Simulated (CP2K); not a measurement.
# TePt (R-3m) in CP2K: notebook

One crystal, TePt, is run at these levels: PBEsol, LDA; tasks: band structure.

All numbers are computed with CP2K 2026.2; they aren't measurements. Logs are shortened: lines on timing, memory, paths and dates and some standing lists are left out, and cuts for length are marked.

## Step 1: Starting point

It takes space group R-3m (No. 166, trigonal). Conventional cell: a = 3.963 Å, b = 3.963 Å, c = 19.983 Å, α = 90.00°, β = 90.00°, γ = 120.00°. Pt (site symmetry 3m) has 3 Te at 2.59 Å and 3 Pt at 2.72 Å as nearest neighbours. Around Te (site symmetry 3m) lie 3 Pt at 2.59 Å.

## Step 2: Band structure, PBEsol

Contents of tept_bands.inp:

```
&GLOBAL
  PROJECT tept_bands
  RUN_TYPE ENERGY_FORCE
  PRINT_LEVEL LOW
&END GLOBAL
&FORCE_EVAL
  METHOD QS
  STRESS_TENSOR ANALYTICAL
  &DFT
    BASIS_SET_FILE_NAME BASIS_MOLOPT_UZH
    POTENTIAL_FILE_NAME POTENTIAL_UZH
    &MGRID
      CUTOFF 450
      REL_CUTOFF 60
      NGRIDS 4
    &END MGRID
    &QS
      METHOD GPW
      EPS_DEFAULT 1.0E-10
    &END QS
    &KPOINTS
      SCHEME MONKHORST-PACK 8 8 8
      GAMMA_CENTERED T
      SYMMETRY T
      SYMMETRY_BACKEND SPGLIB
    &END KPOINTS
    &SCF
      SCF_GUESS ATOMIC
      EPS_SCF 1.0E-6
      MAX_SCF 100
      ADDED_MOS 20
      CHOLESKY OFF
      EPS_EIGVAL 1.0E-7
      &DIAGONALIZATION ON
        ALGORITHM STANDARD
      &END DIAGONALIZATION
      &MIXING ON
        METHOD BROYDEN_MIXING
        ALPHA 0.4
        BETA 1.5
        NBUFFER 8
      &END MIXING
      &SMEAR ON
        METHOD FERMI_DIRAC
        ELECTRONIC_TEMPERATURE [K] 580.226
      &END SMEAR
    &END SCF
    &XC
      &XC_FUNCTIONAL
        &GGA_X_PBE_SOL
        &END GGA_X_PBE_SOL
        &GGA_C_PBE_SOL
        &END GGA_C_PBE_SOL
      &END XC_FUNCTIONAL
    &END XC
    &PRINT
      &KPOINTS ON
      &END KPOINTS
      &MULLIKEN ON
      &END MULLIKEN
      &MO ON
        ENERGIES T
        OCCUPATION_NUMBERS T
        &EACH
          QS_SCF 0
        &END EACH
        ADD_LAST NUMERIC
      &END MO
      &BAND_STRUCTURE
        FILE_NAME bands.bs
        ADDED_MOS 4
        &KPOINT_SET
          UNITS B_VECTOR
          NPOINTS 10
          SPECIAL_POINT GAMMA 0.00000000 0.00000000 0.00000000
          SPECIAL_POINT L 0.50000000 0.00000000 0.00000000
          SPECIAL_POINT B1 0.50000000 0.18633291 -0.18633291
        &END KPOINT_SET
        &KPOINT_SET
          UNITS B_VECTOR
          NPOINTS 10
          SPECIAL_POINT B 0.81366709 0.50000000 0.18633291
          SPECIAL_POINT Z 0.50000000 0.50000000 0.50000000
          SPECIAL_POINT GAMMA 0.00000000 0.00000000 0.00000000
          SPECIAL_POINT X 0.34316645 0.00000000 -0.34316645
        &END KPOINT_SET
        &KPOINT_SET
          UNITS B_VECTOR
          NPOINTS 10
          SPECIAL_POINT Q 0.65683355 0.34316645 0.00000000
          SPECIAL_POINT F 0.50000000 0.50000000 0.00000000
          SPECIAL_POINT P1 0.65683355 0.65683355 0.18633291
          SPECIAL_POINT Z 0.50000000 0.50000000 0.50000000
        &END KPOINT_SET
        &KPOINT_SET
          UNITS B_VECTOR
          NPOINTS 10
          SPECIAL_POINT L 0.50000000 0.00000000 0.00000000
          SPECIAL_POINT P 0.81366709 0.34316645 0.34316645
        &END KPOINT_SET
      &END BAND_STRUCTURE
    &END PRINT
  &END DFT
  &SUBSYS
    &CELL
      A 7.0430703122 0.0000000000 0.0000000000
      B 5.9280440130 3.8030426769 0.0000000000
      C 5.9280440130 1.7380622672 3.3826429250
      PERIODIC XYZ
    &END CELL
    &COORD
      SCALED
      Pt  0.1296666667 0.1296666667 0.1296666667
      Pt  0.8703333333 0.8703333333 0.8703333333
      Te  0.4020000000 0.4020000000 0.4020000000
      Te  0.5980000000 0.5980000000 0.5980000000
    &END COORD
    &KIND Pt
      BASIS_SET TZVP-MOLOPT-PBE-GTH-q18
      POTENTIAL GTH-PBE-q18
    &END KIND
    &KIND Te
      BASIS_SET TZVP-MOLOPT-PBE-GTH-q6
      POTENTIAL GTH-PBE-q6
    &END KIND
    &PRINT
      &ATOMIC_COORDINATES ON
      &END ATOMIC_COORDINATES
      &CELL ON
      &END CELL
    &END PRINT
  &END SUBSYS
  &PRINT
    &FORCES ON
    &END FORCES
    &STRESS_TENSOR ON
    &END STRESS_TENSOR
  &END PRINT
&END FORCE_EVAL
```

Potentials or basis: POTENTIAL_UZH Pt GTH-PBE-q18, Te GTH-PBE-q6; TZVP-MOLOPT-PBE-GTH basis.

Run with:

```sh
$ OMP_NUM_THREADS=1 mpirun -n 3 cp2k.psmp -i tept_bands.inp -o tept_bands.out
```

tept_bands.out:

```text

 CP2K| version string:                                       CP2K version 2026.2
 CP2K| Input file name                                            tept_bands.inp

 GLOBAL| Force Environment number                                              1
 GLOBAL| Basis set file name                                    BASIS_MOLOPT_UZH
 GLOBAL| Potential file name                                       POTENTIAL_UZH
 GLOBAL| MM Potential file name                                     MM_POTENTIAL
 GLOBAL| Coordinate file name                                      __STD_INPUT__
 GLOBAL| Method name                                                        CP2K
 GLOBAL| Project name                                                 tept_bands
 GLOBAL| Run type                                                   ENERGY_FORCE
 GLOBAL| FFT library                                                       FFTW3
 GLOBAL| Diagonalization library                                       ScaLAPACK
 GLOBAL| Cholesky decomposition library                                ScaLAPACK
 GLOBAL| DGEMM library                                                      BLAS
 GLOBAL| Direct generalized diagonalization requested                          F
 GLOBAL| Matrix multiplication library                                 ScaLAPACK
 GLOBAL| Global print level                                                  LOW
 GLOBAL| Total number of message passing processes                             3
 GLOBAL| Number of threads for this process                                    1
 GLOBAL| CPU model name                                                  UNKNOWN

 CELL| Volume [angstrom^3]:                                            90.604419
 CELL| Vector a [angstrom]:       7.043     0.000     0.000   |a| =     7.043070
 CELL| Vector b [angstrom]:       5.928     3.803     0.000   |b| =     7.043070
 CELL| Vector c [angstrom]:       5.928     1.738     3.383   |c| =     7.043070
 CELL| Angle (b,c), alpha [degree]:                                    32.681558
 CELL| Angle (a,c), beta  [degree]:                                    32.681558
 CELL| Angle (a,b), gamma [degree]:                                    32.681558
 CELL| Numerically orthorhombic:                                              NO
 CELL| Periodicity                                                           XYZ

 CELL_REF| Volume [angstrom^3]:                                        90.604419
 CELL_REF| Vector a [angstrom     7.043     0.000     0.000   |a| =     7.043070
 CELL_REF| Vector b [angstrom     5.928     3.803     0.000   |b| =     7.043070
 CELL_REF| Vector c [angstrom     5.928     1.738     3.383   |c| =     7.043070
 CELL_REF| Angle (b,c), alpha [degree]:                                32.681558
 CELL_REF| Angle (a,c), beta  [degree]:                                32.681558
 CELL_REF| Angle (a,b), gamma [degree]:                                32.681558
 CELL_REF| Numerically orthorhombic:                                          NO
 CELL_REF| Periodicity                                                       XYZ

[... 9 lines left out ...]

  Total number of            - Atomic kinds:                                   2
                             - Atoms:                                          4
                             - Shell sets:                                     4
                             - Shells:                                        36
                             - Primitive Cartesian functions:                 20
                             - Cartesian basis functions:                    118
                             - Spherical basis functions:                    104

  Maximum angular momentum of- Orbital basis functions:                        3
                             - Local part of the GTH pseudopotential:          2
                             - Non-local part of the GTH pseudopotential:      5

 MODULE QUICKSTEP: ATOMIC COORDINATES IN ANGSTROM

   Atom Kind Element         X             Y             Z       Z(eff)     Mass
      1    1 Pt   78      2.450591      0.718497      0.438616  18.0000 195.0840
      2    1 Pt   78     16.448567      4.822608      2.944027  18.0000 195.0840
      3    2 Te   52      7.597462      2.227524      1.359822   6.0000 127.6000
      4    2 Te   52     11.301697      3.313581      2.022820   6.0000 127.6000

 SCF PARAMETERS         Density guess:                                    ATOMIC
                        --------------------------------------------------------
                        max_scf:                                             100
[... 80 lines left out ...]
 Number of occupied orbitals:                                                 24
 Number of molecular orbitals:                                                44

 Number of orbital functions:                                                104
 Number of independent orbital functions:                                    104

 SCF WAVEFUNCTION OPTIMIZATION

  Step     Update method      Time    Convergence         Total energy    Change
  ------------------------------------------------------------------------------
     1 NoMix/Diag. 0.40E+00    2.6     0.39284216      -257.2705682983 -2.57E+02
     2 Broy./Diag. 0.40E+00    2.4     0.08658813      -259.2112314609 -1.94E+00
     3 Broy./Diag. 0.40E+00    2.4     0.06928571      -257.5699636227  1.64E+00
     4 Broy./Diag. 0.40E+00    2.4     0.03745678      -256.6100334219  9.60E-01
     5 Broy./Diag. 0.40E+00    2.4     0.01128532      -256.5736483261  3.64E-02
     6 Broy./Diag. 0.40E+00    2.4     0.01220960      -256.5160757885  5.76E-02
     7 Broy./Diag. 0.40E+00    2.4     0.00081464      -256.4969548763  1.91E-02
     8 Broy./Diag. 0.40E+00    2.4     0.00068789      -256.5043615040 -7.41E-03
     9 Broy./Diag. 0.40E+00    2.4     0.00021543      -256.5101147342 -5.75E-03
    10 Broy./Diag. 0.40E+00    2.4     0.00010029      -256.5114708040 -1.36E-03
    11 Broy./Diag. 0.40E+00    2.4     0.00004241      -256.5116851240 -2.14E-04
    12 Broy./Diag. 0.40E+00    2.4     0.00000598      -256.5118169156 -1.32E-04
    13 Broy./Diag. 0.40E+00    2.4     0.00001323      -256.5118002151  1.67E-05
    14 Broy./Diag. 0.40E+00    2.4     0.00000060      -256.5117958668  4.35E-06

  *** SCF run converged in    14 steps ***

  Electronic density on regular grids:        -48.0000000015       -0.0000000015
  Core density on regular grids:               47.9999999946       -0.0000000054
  Total charge density on r-space grids:       -0.0000000069
  Total charge density g-space grids:          -0.0000000069

  Overlap energy of the core charge distribution:               0.00000001714100
  Self energy of the core charge distribution:               -400.74385704336294
  Core Hamiltonian energy:                                     88.27958346016997
  Hartree energy:                                              82.81368006941116
  Exchange-correlation energy:                                -26.86057109267278
  Electronic entropic energy:                                  -0.00063127761464
  Fermi energy:                                                 0.33122897800875

  Total energy:                                              -256.51179586675903
  Total energy (extrapolated to T->0):                       -256.51148022795172

 MO| EIGENVALUES AND OCCUPATION NUMBERS FOR K POINT 1
 MO|
 MO|  Index      Eigenvalue [a.u.]        Eigenvalue [eV]             Occupation
 MO|      1              -3.273058             -89.064451               2.000000
 MO|      2              -3.272324             -89.044457               2.000000
 MO|      3              -1.613677             -43.910388               2.000000
 MO|      4              -1.613677             -43.910388               2.000000
 MO|      5              -1.609010             -43.783379               2.000000
 MO|      6              -1.609010             -43.783379               2.000000
[... 686 lines left out ...]
 MO|     43               0.997321              27.138481               0.000000
 MO|     44               1.054676              28.699207               0.000000
 MO| Sum:                                                              48.004799
 MO| E(Fermi):            0.331229 a.u.          9.013199 eV

 [... the levels of further k-points ...]

 !-----------------------------------------------------------------------------!
                     Mulliken Population Analysis

 #  Atom  Element  Kind  Atomic population                           Net charge
       1     Pt       1         18.303038                             -0.303038
       2     Pt       1         18.303039                             -0.303039
       3     Te       2          5.696962                              0.303038
       4     Te       2          5.696961                              0.303039
 # Total charge                             48.000000                  0.000000

 !-----------------------------------------------------------------------------!

 KPOINTS| Band Structure Calculation
 KPOINTS| Number of k-point sets                                               4
 KPOINTS| Number of added MOs/bands                                            4
 KPOINTS| Number of k-points in set    1                                      21
 KPOINTS| In units of b-vector [2pi/Bohr]
 KPOINTS| Special point     1       GAMMA     0.000000     0.000000     0.000000
 KPOINTS| Special point     2           L     0.500000     0.000000     0.000000
 KPOINTS| Special point     3          B1     0.500000     0.186333    -0.186333
 KPOINTS| Number of k-points in set    2                                      31
 KPOINTS| In units of b-vector [2pi/Bohr]
 KPOINTS| Special point     1           B     0.813667     0.500000     0.186333
 KPOINTS| Special point     2           Z     0.500000     0.500000     0.500000
 KPOINTS| Special point     3       GAMMA     0.000000     0.000000     0.000000
 KPOINTS| Special point     4           X     0.343166     0.000000    -0.343166
 KPOINTS| Number of k-points in set    3                                      31
 KPOINTS| In units of b-vector [2pi/Bohr]
 KPOINTS| Special point     1           Q     0.656834     0.343166     0.000000
 KPOINTS| Special point     2           F     0.500000     0.500000     0.000000
 KPOINTS| Special point     3          P1     0.656834     0.656834     0.186333
 KPOINTS| Special point     4           Z     0.500000     0.500000     0.500000
 KPOINTS| Number of k-points in set    4                                      11
 KPOINTS| In units of b-vector [2pi/Bohr]
 KPOINTS| Special point     1           L     0.500000     0.000000     0.000000
 KPOINTS| Special point     2           P     0.813667     0.343166     0.343166

 ENERGY| Total FORCE_EVAL ( QS ) energy [hartree]           -256.511778118290692

 FORCES| Atomic forces [hartree/bohr]
 FORCES|   Atom     x               y               z               |f|
 FORCES|      1  1.23839011E-02  3.63089892E-03  2.21652665E-03   1.30941752E-02
 FORCES|      2 -1.23839443E-02 -3.63089008E-03 -2.21653347E-03   1.30942148E-02
 FORCES|      3 -9.48161425E-03 -2.77982686E-03 -1.69706169E-03   1.00253910E-02
 FORCES|      4  9.48165744E-03  2.77981802E-03  1.69706850E-03   1.00254305E-02
 FORCES| Sum    -4.32587022E-11 -4.79925821E-12 -3.96810883E-12
 FORCES| Total atomic force                                       4.37046231E-11

 STRESS| Analytical stress tensor [bar]
 STRESS|                        x                   y                   z
 STRESS|      x        2.48036854807E+04  -3.72379542335E+03  -2.27283356779E+03
 STRESS|      y       -3.72379542335E+03   3.64100966000E+04  -6.66440392968E+02
 STRESS|      z       -2.27283356779E+03  -6.66440392968E+02   3.70946939993E+04
 STRESS| 1/3 Trace                                             3.27694920267E+04
 STRESS| Determinant                                           3.27756254039E+13

 STRESS| Eigenvectors and eigenvalues of the analytical stress tensor [bar]
 STRESS|                        1                   2                   3
 STRESS| Eigenvalues   2.33048707921E+04   3.75015030939E+04   3.75021021939E+04
 STRESS|      x           0.945742221040     -0.132229188879     -0.296794698321
 STRESS|      y           0.277337127713     -0.147379830700      0.949401549975
 STRESS|      z           0.169280149264      0.980201319685      0.102711264979
```

Wall time 40 s (3 MPI ranks of Arm Neoverse V2, shared host).

Results:

| Item | Value |
| --- | --- |
| Free energy | -6980.0405 eV |
| Pressure | 3.3 GPa |
| Largest force | 0.673 eV/Å |
| Band gap on the k mesh | none (metal or under the smearing width) |
| Mulliken charges | Pt -0.30; Te +0.30 e |

Forces in eV/Å, atoms in the order of the input:
```
Pt   0.637  0.187  0.114
Pt  -0.637 -0.187 -0.114
Te  -0.488 -0.143 -0.087
Te   0.488  0.143  0.087
```

Stress tensor (GPa, compression positive):
```
 2.48 -0.37 -0.23
-0.37  3.64 -0.07
-0.23 -0.07  3.71
```

Levels at the corners of the path, in eV from the Fermi level:
| point | band 20 | band 21 | band 22 | band 23 | band 24 | band 25 | band 26 | band 27 | band 28 | band 29 |
| --- | --- | --- | --- | --- | --- | --- | --- | --- | --- | --- |
| Γ | -1.94 | -1.69 | 0.69 | 0.69 | 0.88 | 1.21 | 2.92 | 2.92 | 4.91 | 6.35 |
| L | -2.50 | -2.46 | -1.93 | -1.82 | -1.10 | 0.31 | 1.40 | 1.98 | 3.78 | 5.19 |
| B1 | -2.34 | -2.32 | -1.98 | -1.26 | -1.25 | -0.38 | 1.16 | 3.40 | 3.46 | 7.28 |
| B | -2.34 | -2.32 | -1.98 | -1.26 | -1.25 | -0.38 | 1.16 | 3.40 | 3.46 | 7.28 |
| Z | -1.93 | -1.66 | -1.58 | 1.23 | 1.23 | 1.99 | 1.99 | 3.55 | 4.57 | 5.37 |
| Γ | -1.94 | -1.69 | 0.69 | 0.69 | 0.88 | 1.21 | 2.92 | 2.92 | 4.91 | 6.35 |
| X | -2.75 | -2.27 | -1.99 | -1.49 | -0.81 | -0.72 | 1.22 | 3.10 | 4.12 | 6.62 |
| Q | -2.75 | -2.27 | -1.99 | -1.49 | -0.81 | -0.72 | 1.22 | 3.10 | 4.12 | 6.62 |
| F | -2.48 | -2.46 | -1.78 | -1.77 | -1.34 | -1.15 | 2.59 | 3.88 | 4.92 | 5.58 |
| P1 | -2.47 | -2.30 | -1.77 | -1.60 | -1.49 | -0.84 | 2.31 | 2.86 | 4.83 | 5.28 |
| Z | -1.93 | -1.66 | -1.58 | 1.23 | 1.23 | 1.99 | 1.99 | 3.55 | 4.57 | 5.37 |
| L | -2.50 | -2.46 | -1.93 | -1.82 | -1.10 | 0.31 | 1.40 | 1.98 | 3.78 | 5.19 |
| P | -2.47 | -2.30 | -1.77 | -1.60 | -1.49 | -0.84 | 2.31 | 2.86 | 4.83 | 5.28 |

Caveat: Mulliken charges move with the basis; the potentials were made for another functional, which shifts forces and pressure; spin-orbit coupling is left out, which moves the levels of the heavy elements; the basis of atomic orbitals isn't converged, which shifts pressures, moduli and gaps.

(Continued in part 2 of 2.)
